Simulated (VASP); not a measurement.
TlCl: band structure with PBE

Crystal: TlCl.

```
CELL_PARAMETERS angstrom
0.00000 3.21955 3.21955
3.21955 0.00000 3.21955
3.21955 3.21955 0.00000
ATOMIC_POSITIONS crystal
Tl 0.00000 0.00000 0.00000
Cl 0.50000 0.50000 0.50000
```

The cell comes from a database or a generator and needn't be the stable form of this composition.

```json
{"Program": "VASP 6.6.1", "Task": "band structure", "Functional": "PBE", "Potentials or basis": "VASP PAW PBE potentials, release 64 (Tl_d, Cl)", "Cutoff": "900 eV", "k mesh": "7 × 7 × 7", "Occupations": "fermi-dirac, width 0.05 eV", "Spin": "no spin polarisation", "Further INCAR settings": "ALGO = Normal; EDIFF = 1e-07"}
```

- Pressure: 0.9 GPa
- Band gap on the k mesh: 2.72 eV, direct
- Band gap along the path: 2.43 eV, direct

Levels at the corners of the path, in eV from the valence-band top:
```
point  band 7  band 8  band 9  band 10  band 11  band 12  band 13  band 14
    Γ   -4.00   -1.83   -1.83    -1.83     6.92     6.92     6.92     8.97
    X   -3.52   -3.03   -2.28    -2.28     5.01     6.24     6.24     6.54
    X   -3.52   -3.03   -2.28    -2.28     5.01     6.24     6.24     6.54
    W   -4.13   -2.66   -2.66    -0.93     4.42     5.06     5.06     9.84
    W   -4.13   -2.66   -2.66    -0.93     4.42     5.06     5.06     9.84
    K   -4.21   -2.82   -2.05    -1.33     4.39     4.98     5.58     8.26
    K   -4.21   -2.82   -2.05    -1.33     4.39     4.98     5.58     8.26
    Γ   -4.00   -1.83   -1.83    -1.83     6.92     6.92     6.92     8.97
    Γ   -4.00   -1.83   -1.83    -1.83     6.92     6.92     6.92     8.97
    L   -5.00   -1.66   -1.66     0.00     2.43     4.78     4.78     9.45
    L   -5.00   -1.66   -1.66     0.00     2.43     4.78     4.78     9.45
    U   -4.21   -2.82   -2.05    -1.33     4.39     4.98     5.58     8.26
    U   -4.21   -2.82   -2.05    -1.33     4.39     4.98     5.58     8.26
    W   -4.13   -2.66   -2.66    -0.93     4.42     5.06     5.06     9.84
    W   -4.13   -2.66   -2.66    -0.93     4.42     5.06     5.06     9.84
    L   -5.00   -1.66   -1.66     0.00     2.43     4.78     4.78     9.45
    L   -5.00   -1.66   -1.66     0.00     2.43     4.78     4.78     9.45
    K   -4.21   -2.82   -2.05    -1.33     4.39     4.98     5.58     8.26
    U   -4.21   -2.82   -2.05    -1.33     4.39     4.98     5.58     8.26
    X   -3.52   -3.03   -2.28    -2.28     5.01     6.24     6.24     6.54
```

Run time: 74 s on 1 thread of Intel(R) Xeon(R) 6975P-C (Granite Rapids), on a shared host, peak memory 0.32 GiB.

Caveat: spin-orbit coupling is left out, which as a rule narrows the gap of such compounds by several tenths of an eV; the mesh misses the band edges, which the band path finds closer together.
